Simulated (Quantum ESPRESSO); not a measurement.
A run of Quantum ESPRESSO 7.5:

pw.in

```
&CONTROL
  calculation = 'scf'
  prefix = 'pwscf'
  outdir = './tmp'
  pseudo_dir = './pseudo'
  tprnfor = .true.
  tstress = .true.
  disk_io = 'nowf'
/
&SYSTEM
  ibrav = 0
  nat = 2
  ntyp = 1
  ecutwfc = 64
  ecutrho = 782
  nbnd = 27
  occupations = 'smearing'
  smearing = 'fd'
  degauss = 0.00367493
  nspin = 2
  starting_magnetization(1) = 0.1875
/
&ELECTRONS
  conv_thr = 4d-10
  electron_maxstep = 120
  mixing_beta = 0.3
/
ATOMIC_SPECIES
Fe    55.8450 Fe.pbe-spn-kjpaw_psl.0.2.1.UPF
CELL_PARAMETERS angstrom
   0.0488511500   -1.8355464100   -1.6820013200
  -0.0067295700    1.8981748400   -1.7446297500
   3.5926021900   -0.0555807100   -0.0421215800
ATOMIC_POSITIONS crystal
Fe     0.5022680100    0.4784292100    0.5015415100
Fe     0.9977319900    0.0215707900    0.9984584900
K_POINTS automatic
11 10 7 0 0 0
```

Potentials or basis: SSSP 1.3 efficiency PBE.

Run with:

```console
$ OMP_NUM_THREADS=1 pw.x -in pw.in > pw.out
```

Hardware: 1 thread of AMD EPYC 9R45 96-Core Processor (Zen 5) (shared host).

How long does it take, and how much memory?

Wall time 4.5 min on 1 thread of AMD EPYC 9R45 96-Core Processor (Zen 5), with other jobs on the host, peak memory 0.67 GiB. Counts: scf iterations 16, k pools 1, bands 27, k points 386, g dense 57263.
